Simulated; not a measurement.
The system is TiAu.

```
Au Ti
1.0
     3.25400    0.00000    0.00000
     0.00000    3.25400    0.00000
     0.00000    0.00000    3.25400
Au Ti
1 1
Direct
  0.00000 0.00000 0.00000
  0.50000 0.50000 0.50000
```

Measurements of this composition are mostly on another form, of space group No. 51.

Base run:

```yaml
Program: an electronic-structure code
Functional: LDA
Potentials_or_basis: all-electron LAPW, scalar-relativistic
Cutoff: 244 eV (chosen from the basis error)
Basis_error_allowed: 0.001 eV/atom
k_mesh: 8 × 8 × 8
Occupations: fermi-dirac, width 0.05 eV
Spin: no spin polarisation
```

Its results: pressure -9.2 GPa.

**Question.** The run is repeated on the same cell with these changes: functional from LDA to PBEsol. What comes out?

**Answer.** Pressure -5.0 GPa.

PBEsol binds less tightly than LDA, so the same cell stands under more pressure.

Of two timed runs behind this (inputs of 2 atoms), the shorter took 37 s of wall time and the longer 47 s, on one thread of Intel Xeon at 2.5 GHz (Skylake/Cascade Lake). The hosts were shared with other jobs. The program was a development build.
